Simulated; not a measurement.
# GeS2: field gradients as cell or settings change, part 3 of 4

Aim: follow the field gradients at the nuclei of GeS2 through further changes. The cell is an entry of the Crystallography Open Database (COD). Its positions were relaxed in an earlier run. Planned: ions relaxed at fixed cell; functional r2SCAN at the relaxed positions; a check of ecutwfc with xc; a check of xc.

DFT, PBE, plane-wave PAW, default files, scalar-relativistic, frozen cores, as far as a step names no other.

## 4. Trying other settings (basis.ecutwfc = 350 eV, hamiltonian.xc = rpbe)

Input file input.yaml:

```yaml
crystal:
  lattice:
    - [0.0, 11.17, 3.43]
    - [5.83, 0.0, 3.43]
    - [5.83, 11.17, 0.0]
  atoms:
    - { symbol: Ge, position: [0.005960551, 0.005960551, -0.005960551] }
    - { symbol: Ge, position: [0.255960551, 0.255960551, 0.244039449] }
    - { symbol: Ge, position: [0.0033322975, 0.9715588285, 0.2744803579] }
    - { symbol: Ge, position: [0.9715588285, 0.0033322975, 0.7506285161] }
    - { symbol: Ge, position: [0.4993714839, 0.9755196421, 0.2784411715] }
    - { symbol: Ge, position: [0.9755196421, 0.4993714839, 0.2466677025] }
    - { symbol: S, position: [0.2348458715, 0.1780730733, 0.9159362296] }
    - { symbol: S, position: [0.1780730733, 0.2348458715, 0.6711448255] }
    - { symbol: S, position: [0.5788551745, 0.3340637704, 0.0719269267] }
    - { symbol: S, position: [0.3340637704, 0.5788551745, 0.0151541285] }
    - { symbol: S, position: [0.6608002626, 1.0239388255, 0.3019273646] }
    - { symbol: S, position: [1.0239388255, 0.6608002626, 0.0133335473] }
    - { symbol: S, position: [0.2366664527, 0.9480726354, 0.2260611745] }
    - { symbol: S, position: [0.9480726354, 0.2366664527, 0.5891997374] }
    - { symbol: S, position: [0.7522927939, 0.6131974962, 0.5040241029] }
    - { symbol: S, position: [0.6131974962, 0.7522927939, 0.130485607] }
    - { symbol: S, position: [0.119514393, 0.7459758971, 0.6368025038] }
    - { symbol: S, position: [0.7459758971, 0.119514393, 0.4977072061] }
kpoints:
  mp_grid: { grid: [6, 6, 6] }
scf:
  occupations: { method: fermi_dirac, width: 0.02 }
hamiltonian:
  xc: rpbe
  pseudopotentials: { kind: paw, frozen_core: stored }
output:
  forces: true
  stress: true
  populations: true
  efg: { quadrupole_moments_barn: { Ge: -0.196, S: -0.0694 } }
basis:
  ecutwfc: "350 eV"
```

On the command line:

```
dft run input.yaml --threads 4 --pin off --max-ram 8192MiB --backend cpu --events-out ev --progress --plain --runs-dir out
```

The log of the run:

```text
Warning: basis.ecutwfc = 350 eV is below the records' recommended 420 eV, and the density's cutoff is lower with it unless basis.ecutrho_ratio is high enough to keep the records' density cutoff: compare with a run at a higher cutoff
Warning: RAYON_NUM_THREADS=4 ignored (pool sized by the plan → 4); use --threads N
Engine: dft, x86_64-unknown-linux-gnu
Pseudopotentials: kind: paw
Pseudopotential: Ge, paw, valence charge 14, recommended cutoff 420 eV (normal), Ge.paw
Pseudopotential: S, paw, valence charge 6, recommended cutoff 420 eV (normal), S.paw
Functional definition: RPBE
  parameter kappa = 0.804
  parameter beta = 0.06672455060314922
  exchange = rpbe_x(kappa = kappa, mu = beta*pi^2/3)
  correlation = pbe_c(beta = beta)
Crystal: 18 atoms, lattice volume = 446.731 Å³
Basis set: ecut = 350 eV, 6649 PW (Γ), exchange–correlation on 144×90×160 points (8 copies of the dense FFT grid, shifted against one another)
Bands: 96, of which v1, the nominal top of the filled ones, is band 78 counted from 1 (77 counted from 0)
Symmetry: 4 space group operations
Space group: Fdd2 (ITA 43), of the structure as read, at distance tolerance 7.6e-5 Å
k-points: 46 of 216 (time reversal used)
Non-local potential: Ge, projectors of the file, l = 0: 2, l = 1: 2, l = 2: 3, l = 3: 1
Non-local potential: S, projectors of the file, l = 0: 2, l = 1: 2, l = 2: 2
PAW form: soft (Blöchl's): semilocal exchange-correlation on the pseudo side does not see the compensation charge
PAW frozen core: Ge, as the file was generated: the input asks for it (`frozen_core: stored`)
PAW frozen core: S, as the file was generated: the input asks for it (`frozen_core: stored`)
PAW one-centre angular grid: Ge, 590 points (default); XC on 64 Gauss nodes
PAW one-centre angular grid: S, 110 points (default); XC on 64 Gauss nodes
Initial density: superposition of atomic densities (neutral atoms: chi_scale 0, normalization atom), corrected by the library's trained network
Initial wavefunctions: pseudopotential atomic-orbital guess
Functional: x = rpbe, c = pbe(β = 0.06672455060314922)
SCF iter   1: F=—  HF=-36676.467784 eV  |F-HF|=—  |Δ(HF+E_count)|=         —  Δρ=2.66e-3  dr2=2.25e-2  ethr=1.77e-3  ⟨swp⟩=6.0  Hψ=17461  notcnv=0  defer=7
preconditioner: auto → Resta (q_TF=auto, 2.289 Å⁻¹)  ε∞=4.2  [insulator: Δε(μ)=2.386 eV  Ē_g=9.670 eV  σ=0.020 eV  W_gap=1.00  n_scr=98 (ndim 8)  ℏωp=17.2 eV  f_vac=0.111  D(μ)=0.00/eV (n_scr^D=0)  ε∞_Penn≈4.2]
SCF iter   2: F=—  HF=-36676.460986 eV  |F-HF|=—  |Δ(HF+E_count)|=   6.80e-3  Δρ=1.36e-3  dr2=7.51e-3  ethr=1.44e-5  ⟨swp⟩=2.0  Hψ=8968  notcnv=0  defer=438
SCF iter   3: F=—  HF=-36676.463673 eV  |F-HF|=—  |Δ(HF+E_count)|=   2.69e-3  Δρ=5.22e-4  dr2=1.18e-3  ethr=4.81e-6  ⟨swp⟩=2.0  Hψ=7656  notcnv=0  defer=438
SCF iter   4: F=—  HF=-36676.463564 eV  |F-HF|=—  |Δ(HF+E_count)|=   1.09e-4  Δρ=1.68e-4  dr2=2.04e-4  ethr=7.55e-7  ⟨swp⟩=2.0  Hψ=7050  notcnv=0  defer=438
SCF iter   5: F=—  HF=-36676.463739 eV  |F-HF|=—  |Δ(HF+E_count)|=   1.75e-4  Δρ=5.69e-5  dr2=2.81e-5  ethr=1.31e-7  ⟨swp⟩=3.0  Hψ=7450  notcnv=0  defer=438
SCF iter   6: F=—  HF=-36676.463901 eV  |F-HF|=—  |Δ(HF+E_count)|=   1.62e-4  Δρ=2.17e-5  dr2=1.89e-6  ethr=1.80e-8  ⟨swp⟩=2.0  Hψ=6065  notcnv=0  defer=438
SCF iter   7: F=—  HF=-36676.463905 eV  |F-HF|=—  |Δ(HF+E_count)|=   3.94e-6  Δρ=5.25e-6  dr2=1.60e-7  ethr=1.21e-9  ⟨swp⟩=2.0  Hψ=7450  notcnv=0  defer=438
SCF iter   8: F=-36676.463905 eV  HF=-36676.463905 eV  |F-HF|=7.07e-9  |Δ(HF+E_count)|=   3.79e-7  Δρ=1.85e-6  dr2=2.67e-8  ethr=6.41e-11  ⟨swp⟩=9.6  Hψ=19504  notcnv=0
SCF 1 converged in 8 iterations: F = -36676.463905 eV  dr2 = 2.67e-8
SCF converged after 8 iterations
Free energy (F): -36676.463905 eV
Harris-Foulkes:  -36676.463905 eV  (|F-HF|=7.07e-9)
Internal energy: -36676.463905 eV  (E = F + TS)
E sigma→0 (E₀):  -36676.463905 eV
Fermi energy:    5.020855 eV
--- Per-component energies (eV) ---
  E_band       = -1371.452680
  E_kinetic    = 1941.811652
  E_local      = -21185.244897  (includes V_loc(G=0)·N_el)
  E_nonlocal   = 2870.686806
  E_hartree    = 9188.314853
  E_xc         = -1616.162885
  E_vxc        = -1427.240568  (∫ρ·V_xc dr)
  E_paw        = -19408.743820  (= ΣΔE_a)
  E_vpaw       = -1948.109098  (= ΣTr[D̂ρ^β])
  E_aug_tail   = 0.013905  (compensation charges beyond the density's cutoff)
  E_ewald      = -8467.139519
  E_smearing   = -0.000000  (= −TS)
  E_closure    = -0.000000  (closes the sum)
  Σ components = -36676.463905   (vs F -36676.463905, Δ=0.00e0)
--- Forces (eV/Å), atoms counted from 1 ---
  atom   1  Ge     0.00000000     0.00000000    -0.00333325
  atom   2  Ge     0.00000000     0.00000000    -0.00333325
  atom   3  Ge    -0.00314505     0.00360285     0.00336485
  atom   4  Ge     0.00314505    -0.00360285     0.00336485
  atom   5  Ge     0.00314505     0.00360285     0.00336485
  atom   6  Ge    -0.00314505    -0.00360285     0.00336485
  atom   7  S     -0.00209802    -0.01590521     0.05743273
  atom   8  S      0.00209802     0.01590521     0.05743273
  atom   9  S      0.00209802    -0.01590521     0.05743273
  atom  10  S     -0.00209802     0.01590521     0.05743273
  atom  11  S      0.05079009     0.03077675    -0.01951995
  atom  12  S     -0.05079009    -0.03077675    -0.01951995
  atom  13  S     -0.05079009     0.03077675    -0.01951995
  atom  14  S      0.05079009    -0.03077675    -0.01951995
  atom  15  S      0.02598152    -0.00062408    -0.03962768
  atom  16  S     -0.02598152     0.00062408    -0.03962768
  atom  17  S     -0.02598152    -0.00062408    -0.03962768
  atom  18  S      0.02598152     0.00062408    -0.03962768
  max |Σ_I F_I| component: 6.67e-5 eV/Å
--- Stress (GPa, compression-positive) ---
        4.142970       0.000000       0.000000
        0.000000       4.134211       0.000000
        0.000000       0.000000       3.575178
  P = ⅓ Tr σ = 3.9508 GPa (39.508 kbar)
--- PAW observables at the nuclei: V_zz in 10²¹ V/m², potentials from the cell's mean, atoms counted from 1 ---
  atom   1  Ge V_zz =    -2.051135   η = 0.0573   by run symmetry: allowed   C_q = +9.7209 MHz
            electrostatic potential = -4316.403637 V   contact ρ = none
  atom   2  Ge V_zz =    -2.051135   η = 0.0573   by run symmetry: allowed   C_q = +9.7209 MHz
            electrostatic potential = -4316.403637 V   contact ρ = none
  atom   3  Ge V_zz =    -1.443869   η = 0.1916   by run symmetry: allowed   C_q = +6.8429 MHz
            electrostatic potential = -4316.430923 V   contact ρ = none
  atom   4  Ge V_zz =    -1.443869   η = 0.1916   by run symmetry: allowed   C_q = +6.8429 MHz
            electrostatic potential = -4316.430923 V   contact ρ = none
  atom   5  Ge V_zz =    -1.443869   η = 0.1916   by run symmetry: allowed   C_q = +6.8429 MHz
            electrostatic potential = -4316.430923 V   contact ρ = none
  atom   6  Ge V_zz =    -1.443869   η = 0.1916   by run symmetry: allowed   C_q = +6.8429 MHz
            electrostatic potential = -4316.430923 V   contact ρ = none
  atom   7  S  V_zz =   -18.761594   η = 0.4061   by run symmetry: allowed   C_q = +31.4835 MHz
            electrostatic potential = -1630.331506 V   contact ρ = none
  atom   8  S  V_zz =   -18.761594   η = 0.4061   by run symmetry: allowed   C_q = +31.4835 MHz
            electrostatic potential = -1630.331506 V   contact ρ = none
  atom   9  S  V_zz =   -18.761594   η = 0.4061   by run symmetry: allowed   C_q = +31.4835 MHz
            electrostatic potential = -1630.331506 V   contact ρ = none
  atom  10  S  V_zz =   -18.761594   η = 0.4061   by run symmetry: allowed   C_q = +31.4835 MHz
            electrostatic potential = -1630.331506 V   contact ρ = none
  atom  11  S  V_zz =   -19.983961   η = 0.4211   by run symmetry: allowed   C_q = +33.5348 MHz
            electrostatic potential = -1630.438027 V   contact ρ = none
  atom  12  S  V_zz =   -19.983961   η = 0.4211   by run symmetry: allowed   C_q = +33.5348 MHz
            electrostatic potential = -1630.438027 V   contact ρ = none
  atom  13  S  V_zz =   -19.983961   η = 0.4211   by run symmetry: allowed   C_q = +33.5348 MHz
            electrostatic potential = -1630.438027 V   contact ρ = none
  atom  14  S  V_zz =   -19.983961   η = 0.4211   by run symmetry: allowed   C_q = +33.5348 MHz
            electrostatic potential = -1630.438027 V   contact ρ = none
  atom  15  S  V_zz =   -19.048651   η = 0.3665   by run symmetry: allowed   C_q = +31.9652 MHz
            electrostatic potential = -1630.407173 V   contact ρ = none
  atom  16  S  V_zz =   -19.048651   η = 0.3665   by run symmetry: allowed   C_q = +31.9652 MHz
            electrostatic potential = -1630.407173 V   contact ρ = none
  atom  17  S  V_zz =   -19.048651   η = 0.3665   by run symmetry: allowed   C_q = +31.9652 MHz
            electrostatic potential = -1630.407173 V   contact ρ = none
  atom  18  S  V_zz =   -19.048651   η = 0.3665   by run symmetry: allowed   C_q = +31.9652 MHz
            electrostatic potential = -1630.407173 V   contact ρ = none
--- Band table (eV; the first three rows and the last of 46) ---
  k-point 0: bands = ["-20.6310", "-20.6288", "-20.6198", "-20.6196", "-20.6136", "-20.6124", "-20.6046", "-20.6031", "-20.5974", "-20.5973", "-20.5968", "-20.5938", "-20.5896", "-20.5843", "-20.5812", "-20.5750", "-20.5718", "-20.5708", "-20.5644", "-20.5637", "-20.5564", "-20.5532", "-20.5506", "-20.5493", "-20.5468", "-20.5461", "-20.5447", "-20.5442", "-20.5424", "-20.5418", "-10.3861", "-9.9067", "-9.3458", "-8.6317", "-8.6091", "-8.5162", "-8.0071", "-7.8740", "-7.8630", "-7.8258", "-7.8232", "-7.7940", "-4.3536", "-4.1119", "-4.0825", "-3.0815", "-2.6480", "-2.0619", "-1.1008", "-0.5167", "-0.5073", "0.3386", "0.3908", "0.4387", "0.5710", "0.6546", "0.7184", "1.0348", "1.2885", "1.5523", "1.6978", "1.7350", "1.8690", "1.9557", "2.1089", "2.2105", "2.2184", "2.9272", "3.1716", "3.3046", "3.3216", "3.3976", "3.5616", "3.5673", "3.5708", "3.6556", "3.6946", "3.6965", "6.2219", "6.4259", "6.6035", "6.6831", "6.7860", "6.8940", "7.9957", "8.0063", "8.3367", "8.3495", "8.7403", "8.9001", "8.9246", "9.0625", "9.1903", "9.5919", "9.6140", "9.7339"]
  k-point 1: bands = ["-20.6309", "-20.6289", "-20.6197", "-20.6187", "-20.6138", "-20.6123", "-20.6050", "-20.6031", "-20.5974", "-20.5969", "-20.5966", "-20.5938", "-20.5894", "-20.5845", "-20.5812", "-20.5750", "-20.5727", "-20.5711", "-20.5645", "-20.5637", "-20.5563", "-20.5535", "-20.5505", "-20.5492", "-20.5465", "-20.5464", "-20.5449", "-20.5442", "-20.5423", "-20.5417", "-10.3337", "-9.8759", "-9.3379", "-8.7082", "-8.6484", "-8.5535", "-8.0310", "-7.8994", "-7.8899", "-7.8370", "-7.8170", "-7.7804", "-4.2437", "-4.1074", "-3.9844", "-3.0592", "-2.5630", "-1.9628", "-1.0306", "-0.6132", "-0.3521", "0.1575", "0.3461", "0.4252", "0.5484", "0.7334", "0.8559", "1.0218", "1.2438", "1.4649", "1.5747", "1.7331", "1.7799", "1.8370", "2.1391", "2.2122", "2.2916", "2.9070", "3.0785", "3.1237", "3.2447", "3.3465", "3.4292", "3.4891", "3.5306", "3.6622", "3.6967", "3.7326", "6.2173", "6.5286", "6.7339", "6.7975", "6.8690", "6.9867", "8.0799", "8.1661", "8.3191", "8.4037", "8.6205", "8.8283", "8.8977", "9.0730", "9.1965", "9.5857", "9.6942", "9.8112"]
  k-point 2: bands = ["-20.6306", "-20.6292", "-20.6197", "-20.6163", "-20.6141", "-20.6119", "-20.6066", "-20.6036", "-20.5973", "-20.5967", "-20.5955", "-20.5923", "-20.5890", "-20.5851", "-20.5818", "-20.5755", "-20.5746", "-20.5714", "-20.5645", "-20.5639", "-20.5561", "-20.5541", "-20.5503", "-20.5486", "-20.5471", "-20.5459", "-20.5451", "-20.5438", "-20.5423", "-20.5419", "-10.2092", "-9.7879", "-9.3760", "-8.8754", "-8.7387", "-8.5854", "-8.0780", "-7.9396", "-7.9117", "-7.8694", "-7.8214", "-7.7657", "-4.1335", "-4.0656", "-3.7157", "-2.9485", "-2.4411", "-1.7366", "-0.8353", "-0.6441", "-0.2162", "-0.0426", "0.2224", "0.2877", "0.5147", "0.7025", "0.9613", "1.0984", "1.2192", "1.3275", "1.4519", "1.6150", "1.7332", "1.7623", "1.9384", "2.0800", "2.4436", "2.7504", "2.8405", "2.9961", "3.1329", "3.2075", "3.3302", "3.4075", "3.5095", "3.6426", "3.7277", "3.7558", "6.3439", "6.5146", "6.7205", "6.9535", "7.1232", "7.2460", "8.1063", "8.1678", "8.3445", "8.5293", "8.6272", "8.7566", "8.8691", "9.2236", "9.2800", "9.5722", "9.7036", "9.7631"]
  k-point 45: bands = ["-20.6298", "-20.6298", "-20.6155", "-20.6155", "-20.6115", "-20.6115", "-20.6088", "-20.6088", "-20.5961", "-20.5961", "-20.5899", "-20.5899", "-20.5883", "-20.5883", "-20.5819", "-20.5819", "-20.5743", "-20.5743", "-20.5644", "-20.5644", "-20.5552", "-20.5552", "-20.5490", "-20.5490", "-20.5468", "-20.5468", "-20.5436", "-20.5436", "-20.5425", "-20.5425", "-9.8226", "-9.8226", "-9.3836", "-9.3836", "-8.5787", "-8.5787", "-8.0218", "-8.0218", "-7.9922", "-7.9922", "-7.8628", "-7.8628", "-3.8261", "-3.8261", "-2.9373", "-2.9373", "-2.2296", "-2.2296", "-0.4660", "-0.4660", "-0.4647", "-0.4647", "0.2662", "0.2662", "0.3851", "0.3851", "0.7606", "0.7606", "1.2935", "1.2935", "1.5572", "1.5572", "1.9100", "1.9100", "2.1851", "2.1851", "2.3617", "2.3617", "2.7401", "2.7401", "2.8446", "2.8446", "3.2562", "3.2562", "3.4903", "3.4903", "3.7723", "3.7723", "6.7783", "6.7783", "7.1372", "7.1372", "7.2079", "7.2079", "8.2301", "8.2301", "8.3039", "8.3039", "9.1578", "9.1578", "9.1793", "9.1793", "9.3917", "9.3917", "9.4990", "9.4990"]
--- Löwdin populations: 18 sites ---
  site symbol       q [e]
     0     Ge     13.3836
     1     Ge     13.3836
     2     Ge     13.3979
     3     Ge     13.3979
     4     Ge     13.3979
     5     Ge     13.3979
     6      S      6.2313
     7      S      6.2313
     8      S      6.2313
     9      S      6.2313
    10      S      6.2128
    11      S      6.2128
    12      S      6.2128
    13      S      6.2128
    14      S      6.2079
    15      S      6.2079
    16      S      6.2079
    17      S      6.2079
  spilling = 0.006623 (of n_electrons = 156.000000)
```

Wall time 16 s (4 threads of AMD EPYC 9R45 (Zen 5), shared host); peak memory 1.8 GiB.

State: gap on the mesh 2.38 eV, largest force 0.063 eV/Å, pressure 4.0 GPa.

What changed since step 2 (V_zz in 10²¹ V/m²):

```csv
site,atoms,"V_zz, PBE, rigid cores","V_zz, new settings","η, PBE, rigid cores","η, new settings"
Ge1,"1, 2",-2.05,-2.05,0.06,0.06
Ge3,"3, 4, 5, …",-1.44,-1.44,0.23,0.19
S7,"7, 8, 9, …",-18.60,-18.76,0.41,0.41
S11,"11, 12, 13, …",-19.87,-19.98,0.42,0.42
S15,"15, 16, 17, …",-18.93,-19.05,0.37,0.37
```

The sizes of the gradients above 0.15 moved by 0.6 % in the median, 0.8 % at the site that moves most (small gradients counted from 0.15; S7, -18.605 to -18.762). The functional changed as well, so this is no test of the settings alone.

(Part 3 of 4 ends here.)
